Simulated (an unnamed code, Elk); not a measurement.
Files that Elk wrote for ZrH, in atomic units. Level of theory: Elk 11.2.3 with local patches, DFT, PBE, all-electron APW+lo, Dirac cores, scalar-relativistic bands.

```
CELL_PARAMETERS angstrom
3.24279 0.00000 0.00000
0.00000 3.24279 0.00000
0.00000 0.00000 4.94800
ATOMIC_POSITIONS crystal
Zr 0.00000 0.50000 0.00000
Zr 0.50000 0.00000 0.50000
H 0.00000 0.00000 0.75000
H 0.00000 0.00000 0.25000
```

The cell is COD entry 1540981, as deposited and not checked against the literature; nothing was relaxed.

The runs use a Γ-centred 7×7×5 k mesh, Fermi–Dirac smearing of 0.0272 eV, R·Kmax = 8 on the mean sphere radius, lmax = 10, no spin polarisation; the unnamed code's LAPW agrees with Elk's plain run of this crystal in finding no gap (where the two part, Elk's levels and gaps are left out).

EVALCORE.OUT

```
Species :    1 (Zr), atom :    1
 n =  1, l =  0, k =  1 :   -654.1939390    
 n =  2, l =  0, k =  1 :   -90.12727504    
 n =  2, l =  1, k =  1 :   -82.45114461    
 n =  2, l =  1, k =  2 :   -79.29586438    
 n =  3, l =  0, k =  1 :   -14.28332082    
 n =  3, l =  1, k =  1 :   -11.42602835    
 n =  3, l =  1, k =  2 :   -10.92369612    
 n =  3, l =  2, k =  2 :   -5.887863490    
 n =  3, l =  2, k =  3 :   -5.796096623    
Species :    1 (Zr), atom :    2
 n =  1, l =  0, k =  1 :   -654.1939390    
 n =  2, l =  0, k =  1 :   -90.12727504    
 n =  2, l =  1, k =  1 :   -82.45114461    
 n =  2, l =  1, k =  2 :   -79.29586438    
 n =  3, l =  0, k =  1 :   -14.28332082    
 n =  3, l =  1, k =  1 :   -11.42602835    
 n =  3, l =  1, k =  2 :   -10.92369612    
 n =  3, l =  2, k =  2 :   -5.887863490    
 n =  3, l =  2, k =  3 :   -5.796096623    
Species :    2 (H), atom :    1
Species :    2 (H), atom :    2
```

LINENGY.OUT

```
Species : 1 (Zr), atom : 1
 APW functions :
  l = 0, energy derivative = 0 :   0.1500000000    
  l = 1, energy derivative = 0 :   0.1500000000    
  l = 2, energy derivative = 0 :   0.1500000000    
  l = 3, energy derivative = 0 :   0.1500000000    
  l = 4, energy derivative = 0 :   0.1500000000    
  l = 5, energy derivative = 0 :   0.1500000000    
  l = 6, energy derivative = 0 :   0.1500000000    
  l = 7, energy derivative = 0 :   0.1500000000    
  l = 8, energy derivative = 0 :   0.1500000000    
  l = 9, energy derivative = 0 :   0.1500000000    
  l = 10, energy derivative = 0 :   0.1500000000    
 local-orbital functions :
  l.o. = 1, l = 0, energy derivative = 0 :   0.1500000000    
  l.o. = 1, l = 0, energy derivative = 1 :   0.1500000000    
  l.o. = 2, l = 1, energy derivative = 0 :   0.1500000000    
  l.o. = 2, l = 1, energy derivative = 1 :   0.1500000000    
  l.o. = 3, l = 2, energy derivative = 0 :   0.1500000000    
  l.o. = 3, l = 2, energy derivative = 1 :   0.1500000000    
  l.o. = 4, l = 0, energy derivative = 0 :   0.1500000000    
  l.o. = 4, l = 0, energy derivative = 0 :   -1.413948339    
  l.o. = 5, l = 1, energy derivative = 0 :   0.1500000000    
  l.o. = 5, l = 1, energy derivative = 0 :  -0.5801746867    
Species : 1 (Zr), atom : 2
 APW functions :
  l = 0, energy derivative = 0 :   0.1500000000    
  l = 1, energy derivative = 0 :   0.1500000000    
  l = 2, energy derivative = 0 :   0.1500000000    
  l = 3, energy derivative = 0 :   0.1500000000    
  l = 4, energy derivative = 0 :   0.1500000000    
  l = 5, energy derivative = 0 :   0.1500000000    
  l = 6, energy derivative = 0 :   0.1500000000    
  l = 7, energy derivative = 0 :   0.1500000000    
  l = 8, energy derivative = 0 :   0.1500000000    
  l = 9, energy derivative = 0 :   0.1500000000    
  l = 10, energy derivative = 0 :   0.1500000000    
 local-orbital functions :
  l.o. = 1, l = 0, energy derivative = 0 :   0.1500000000    
  l.o. = 1, l = 0, energy derivative = 1 :   0.1500000000    
  l.o. = 2, l = 1, energy derivative = 0 :   0.1500000000    
  l.o. = 2, l = 1, energy derivative = 1 :   0.1500000000    
  l.o. = 3, l = 2, energy derivative = 0 :   0.1500000000    
  l.o. = 3, l = 2, energy derivative = 1 :   0.1500000000    
  l.o. = 4, l = 0, energy derivative = 0 :   0.1500000000    
  l.o. = 4, l = 0, energy derivative = 0 :   -1.413948339    
  l.o. = 5, l = 1, energy derivative = 0 :   0.1500000000    
  l.o. = 5, l = 1, energy derivative = 0 :  -0.5801746867    
Species : 2 (H), atom : 1
 APW functions :
  l = 0, energy derivative = 0 :   0.1500000000    
  l = 1, energy derivative = 0 :   0.1500000000    
  l = 2, energy derivative = 0 :   0.1500000000    
  l = 3, energy derivative = 0 :   0.1500000000    
  l = 4, energy derivative = 0 :   0.1500000000    
  l = 5, energy derivative = 0 :   0.1500000000    
  l = 6, energy derivative = 0 :   0.1500000000    
  l = 7, energy derivative = 0 :   0.1500000000    
  l = 8, energy derivative = 0 :   0.1500000000    
  l = 9, energy derivative = 0 :   0.1500000000    
  l = 10, energy derivative = 0 :   0.1500000000    
 local-orbital functions :
  l.o. = 1, l = 0, energy derivative = 0 :   0.1500000000    
  l.o. = 1, l = 0, energy derivative = 1 :   0.1500000000    
  l.o. = 2, l = 1, energy derivative = 0 :   0.1500000000    
  l.o. = 2, l = 1, energy derivative = 1 :   0.1500000000    
  l.o. = 3, l = 0, energy derivative = 0 :   0.1500000000    
  l.o. = 3, l = 0, energy derivative = 1 :   0.1500000000    
  l.o. = 3, l = 0, energy derivative = 2 :   0.1500000000    
  l.o. = 4, l = 1, energy derivative = 0 :   0.1500000000    
  l.o. = 4, l = 1, energy derivative = 1 :   0.1500000000    
  l.o. = 4, l = 1, energy derivative = 2 :   0.1500000000    
Species : 2 (H), atom : 2
 APW functions :
  l = 0, energy derivative = 0 :   0.1500000000    
  l = 1, energy derivative = 0 :   0.1500000000    
  l = 2, energy derivative = 0 :   0.1500000000    
  l = 3, energy derivative = 0 :   0.1500000000    
  l = 4, energy derivative = 0 :   0.1500000000    
  l = 5, energy derivative = 0 :   0.1500000000    
  l = 6, energy derivative = 0 :   0.1500000000    
  l = 7, energy derivative = 0 :   0.1500000000    
  l = 8, energy derivative = 0 :   0.1500000000    
  l = 9, energy derivative = 0 :   0.1500000000    
  l = 10, energy derivative = 0 :   0.1500000000    
 local-orbital functions :
  l.o. = 1, l = 0, energy derivative = 0 :   0.1500000000    
  l.o. = 1, l = 0, energy derivative = 1 :   0.1500000000    
  l.o. = 2, l = 1, energy derivative = 0 :   0.1500000000    
  l.o. = 2, l = 1, energy derivative = 1 :   0.1500000000    
  l.o. = 3, l = 0, energy derivative = 0 :   0.1500000000    
  l.o. = 3, l = 0, energy derivative = 1 :   0.1500000000    
  l.o. = 3, l = 0, energy derivative = 2 :   0.1500000000    
  l.o. = 4, l = 1, energy derivative = 0 :   0.1500000000    
  l.o. = 4, l = 1, energy derivative = 1 :   0.1500000000    
  l.o. = 4, l = 1, energy derivative = 2 :   0.1500000000
```

EFG.OUT

```
(electric field gradient tensor is in Cartesian coordinates)
Species :    1 (Zr), atom :    1
 EFG tensor :
 -0.7975379447     -0.1039025700E-15 -0.7552171446E-16
 -0.1039025700E-15  0.4418566561     -0.1450924290E-16
 -0.7552171446E-16 -0.1450924290E-16  0.3556812886    
 trace :  -0.6106226635E-15
 eigenvalues :
 -0.7975379447      0.3556812886      0.4418566561    
Species :    1 (Zr), atom :    2
 EFG tensor :
  0.4418566561      0.1246217639E-15 -0.4053152388E-17
  0.1246217639E-15 -0.7975379447     -0.7912733272E-16
 -0.4053152388E-17 -0.7912733272E-16  0.3556812886    
 trace :   0.6661338148E-15
 eigenvalues :
 -0.7975379447      0.3556812886      0.4418566561    
Species :    2 (H), atom :    1
 EFG tensor :
  0.4215982345E-02  0.3689467967E-16 -0.3497625066E-16
  0.3689467967E-16  0.4215982345E-02 -0.4211651832E-15
 -0.3497625066E-16 -0.4211651832E-15 -0.8431964690E-02
 trace :  -0.1908195824E-16
 eigenvalues :
 -0.8431964690E-02  0.4215982345E-02  0.4215982345E-02
Species :    2 (H), atom :    2
 EFG tensor :
  0.4215982345E-02  0.1898359257E-15  0.1805084392E-15
  0.1898359257E-15  0.4215982345E-02  0.3963346207E-15
  0.1805084392E-15  0.3963346207E-15 -0.8431964690E-02
 trace :   0.1908195824E-16
 eigenvalues :
 -0.8431964690E-02  0.4215982345E-02  0.4215982345E-02
```

Question: Convert the first atom's largest eigenvalue in EFG.OUT to Vzz in SI units.

Answer: Elk prints second derivatives of an electron's potential energy, so Vzz = −(-0.7975) × 9.7174×10²¹ V/m² = 7.75×10²¹ V/m².

Question: The reference level, the Fermi level, lies at 0.37687 Ha. How far below it, in eV, is the 3p3/2 level of the first atom?

Answer: 307.50 eV.

Wall times with 4 atoms in the input: unnamed code, 50 s on one thread of Arm Neoverse V1. The times give a sense of scale. Some hosts were shared, so the times are rough. The unnamed code was a development build.
